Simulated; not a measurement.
Lattice vibrations of MnV at Γ at 2 GPa

The calculation used an electronic-structure code, DFT PBEsol, scalar-relativistic, plane waves, PAW. Settings: 420 eV plane-wave cutoff, Γ-centred 14×14×14 mesh, Fermi-Dirac smearing of 0.15 eV. No spin polarisation. Phonons by linear response, acoustic sum rule imposed.

The cell, relaxed at 2 GPa:
```xyz
2
Lattice="2.8309 0.0000 0.0000 0.0000 2.8309 0.0000 0.0000 0.0000 2.8309" Properties=species:S:1:pos:R:3 pbc="T T T"
Mn    0.0000    0.0000    0.0000
V     1.4154    1.4154    1.4154
```

In a metal, frequencies and elastic constants depend on the k mesh and the smearing, soft modes and shear constants most. Spin polarisation was left out, and a magnetic state may lie lower.

Q: Is this structure stable against zone-centre distortions?

A: Yes, at Γ: no optical mode is imaginary. Strains and other wave vectors aren't tested by this run.

Q: List the optical modes at Γ (i marks imaginary ones).

A:
```tsv
frequency (meV)	degeneracy
32.4	3
```

Cost: 1 run of about 0.64 core-minutes, on Arm Neoverse V1 (shared hosts).